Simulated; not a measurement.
# How far is PAW off for LaHg?

```
CELL_PARAMETERS angstrom
3.83700 0.00000 0.00000
0.00000 3.83700 0.00000
0.00000 0.00000 3.83700
ATOMIC_POSITIONS crystal
La 0.50000 0.50000 0.50000
Hg 0.00000 0.00000 0.00000
```

Atom numbers follow the list: La1, Hg2.

Conventional cell: a = 3.837 Å, b = 3.837 Å, c = 3.837 Å, α = 90.00°, β = 90.00°, γ = 90.00°. La (atom 1) is surrounded by 8 Hg at 3.32 Å. Hg (atom 2) has 8 La at 3.32 Å as nearest neighbours.

The cell is COD entry 1523850, as deposited and not checked against the literature; nothing was relaxed.

Spin–orbit coupling is left out, though it moves levels of the heavy atoms by tenths of an eV or more.

Methods: DFT, PBE, PAW with the program's default frozen-core files, scalar-relativistic; DFT, PBE, all-electron LAPW, scalar-relativistic.

For PAW: a Γ-centred 11×11×11 k mesh, Fermi–Dirac smearing of 0.08 eV, cutoff 420 eV, no spin polarisation. LAPW targets a basis error of 1 meV/atom. The runs share mesh, smearing and spin set-up. Plane-wave (PAW) pressures include the program's estimate of the Pulay term.

Stress and pressure are positive in compression.

Levels count from the Fermi level.

PAW results:

| quantity | PAW |
| --- | --- |
| pressure (GPa) | 3.52 |
| highest filled level at M (eV) | -4.839 |
| lowest empty level at M (eV) | 0.240 |
| highest filled level at Γ (eV) | -0.055 |
| lowest empty level at Γ (eV) | 1.458 |

**Question.** What does LAPW (all electrons) give for the same quantities?

**Answer.** 
```json
{"quantity": "pressure (GPa)", "LAPW": "3.53"}
{"quantity": "highest filled level at M (eV)", "LAPW": "-4.839"}
{"quantity": "lowest empty level at M (eV)", "LAPW": "0.243"}
{"quantity": "highest filled level at Γ (eV)", "LAPW": "-0.056"}
{"quantity": "lowest empty level at Γ (eV)", "LAPW": "1.474"}
```

Timing: of two timed runs behind this (inputs of 2 atoms), the shorter took 11 s of wall time and the longer 15 s, on one thread of Intel Xeon 6975P-C (Granite Rapids). Launch command: `dft run input.yaml --threads 1 --pin off --max-ram 2048MiB --backend cpu --events-out ev --progress --plain --runs-dir out`. The hosts were shared, so the times are rough. The program was a development build.
